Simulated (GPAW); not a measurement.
Input of a GPAW 26.7.0 run:

The input run.py:

```python
from ase.dft.bandgap import bandgap
from ase.io import read, write
from ase.units import Bohr, GPa
from gpaw import GPAW, PW
from gpaw.elf import elf_from_dft_calculation

atoms = read('POSCAR')
atoms.set_initial_magnetic_moments([0.0, 4.0])

calc = GPAW(mode=PW(600),
            xc='PBE',
            kpts={'size': (9, 9, 7), 'gamma': True},
            occupations={'name': 'methfessel-paxton', 'order': 0, 'width': 0.02},
            nbands=29,
            convergence={'density': 1e-05, 'energy': 1e-05},
            maxiter=150,
            txt='gpaw.txt')
atoms.calc = calc
energy = atoms.get_potential_energy()
forces = atoms.get_forces()
stress = atoms.get_stress()
calc.write('gs.gpw')
write('result.traj', atoms)
print(f'Energy: {energy:.6f} eV')
print('Forces (eV/A):')
print(forces.round(4))
print('Stress (GPa):', (stress / GPa).round(3))
print('Moments:', calc.get_magnetic_moments().round(3))
print('Fermi level:', round(calc.get_fermi_level(), 4), 'eV')
print(f'Gap: {bandgap(calc)[0]:.4f} eV, direct: {bandgap(calc, direct=True)[0]:.4f} eV')

# fields on the real-space grid
write('density.cube', atoms, data=calc.get_pseudo_density() * Bohr**3)
write('potential.cube', atoms, data=calc.get_electrostatic_potential())
write('spin.cube', atoms, data=(calc.get_pseudo_density(spin=0) - calc.get_pseudo_density(spin=1)) * Bohr**3)
write('elf.cube', atoms, data=elf_from_dft_calculation(calc).data)
```

Contents of POSCAR:

```
MnPt
1.0
    2.8300000000      0.0000000000      0.0000000000
    0.0000000000      2.8300000000      0.0000000000
    0.0000000000      0.0000000000      3.6600000000
Pt Mn
1 1
Direct
    0.5000000000      0.5000000000      0.5000000000
    0.0000000000      0.0000000000      0.0000000000
```

Potentials or basis: GPAW PAW data sets (gpaw-data 1.2.1), pw.

Run with:

```bash
$ OMP_NUM_THREADS=1 python run.py
```

(1) What does it give for the band gap on the k mesh?

(2) Predict the pressure.

(3) Estimate the net moment.

## Answers

(1) none (metal or under the smearing width).

(2) 4.4 GPa.

(3) 4.11 μB per cell.

The PBE single point behind this (2 atoms in its input) took 60 s on one thread of Arm Neoverse V2. The host was shared with other jobs, which can slow a run.
